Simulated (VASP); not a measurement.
# InAs: band structure with r2SCAN

Crystal: InAs.

```xyz
4
Lattice="4.3114 0.0000 0.0000 -2.1557 3.7338 0.0000 0.0000 0.0000 7.0888" Properties=species:S:1:pos:R:3 pbc="T T T"
In    0.0000    2.4892    0.0042
In    2.1557    1.2446    3.5486
As    0.0000    2.4892    2.6577
As    2.1557    1.2446    6.2021
```

Measurements of this composition are mostly on another form, of space group No. 216.

* Program: VASP 6.6.1
* Task: band structure
* Functional: r2SCAN
* Potentials or basis: VASP PAW PBE potentials, release 64 (In_d, As)
* Cutoff: 520 eV
* k mesh: 7 × 7 × 4
* Occupations: fermi-dirac, width 0.05 eV
* Spin: no spin polarisation
* Further INCAR settings: ALGO = Normal; EDIFF = 1e-06

```yaml
Pressure: -0.1 GPa
Largest_force: 0.003 eV/Å
Band_gap_on_the_k_mesh: 0.13 eV, direct
Band_gap_along_the_path: 0.13 eV, direct
```

Forces in eV/Å, atoms in the order of the input:
```
In   0.000  0.000  0.003
In   0.000  0.000  0.003
As   0.000  0.000 -0.003
As   0.000  0.000 -0.003
```

Levels at the corners of the path, in eV from the valence-band top:
```
point  band 14  band 15  band 16  band 17  band 18  band 19  band 20  band 21  band 22
    Γ    -1.03    -1.03    -0.13     0.00     0.00     0.13     1.03     4.09     4.09
    M    -5.06    -3.44    -2.32    -1.92    -1.02     1.90     2.40     3.87     4.98
    M    -5.06    -3.44    -2.32    -1.92    -1.02     1.90     2.40     3.87     4.98
    K    -5.40    -3.80    -2.52    -2.52    -2.30     2.79     4.40     4.40     6.43
    K    -5.40    -3.80    -2.52    -2.52    -2.30     2.79     4.40     4.40     6.43
    Γ    -1.03    -1.03    -0.13     0.00     0.00     0.13     1.03     4.09     4.09
    Γ    -1.03    -1.03    -0.13     0.00     0.00     0.13     1.03     4.09     4.09
    A    -3.73    -0.57    -0.57    -0.57    -0.57     1.58     1.58     4.74     4.74
    A    -3.73    -0.57    -0.57    -0.57    -0.57     1.58     1.58     4.74     4.74
    L    -5.77    -1.85    -1.85    -1.76    -1.76     1.68     1.68     3.47     3.47
    L    -5.77    -1.85    -1.85    -1.76    -1.76     1.68     1.68     3.47     3.47
    H    -5.75    -3.18    -3.18    -1.48    -1.48     2.45     2.45     4.87     4.87
    H    -5.75    -3.18    -3.18    -1.48    -1.48     2.45     2.45     4.87     4.87
    A    -3.73    -0.57    -0.57    -0.57    -0.57     1.58     1.58     4.74     4.74
    L    -5.77    -1.85    -1.85    -1.76    -1.76     1.68     1.68     3.47     3.47
    M    -5.06    -3.44    -2.32    -1.92    -1.02     1.90     2.40     3.87     4.98
    K    -5.40    -3.80    -2.52    -2.52    -2.30     2.79     4.40     4.40     6.42
    H    -5.75    -3.18    -3.18    -1.48    -1.48     2.45     2.45     4.87     4.87
```

It took 13 min on 1 thread of AMD EPYC 9R14 (Zen 4) (shared host), peak memory 0.23 GiB.

Caveat: the PAW data sets were made with another functional, which shifts forces and pressure a little; spin-orbit coupling is left out, which moves the levels of the heavy elements. r2SCAN opens gaps a little over a GGA but as a rule still falls short of measured ones.
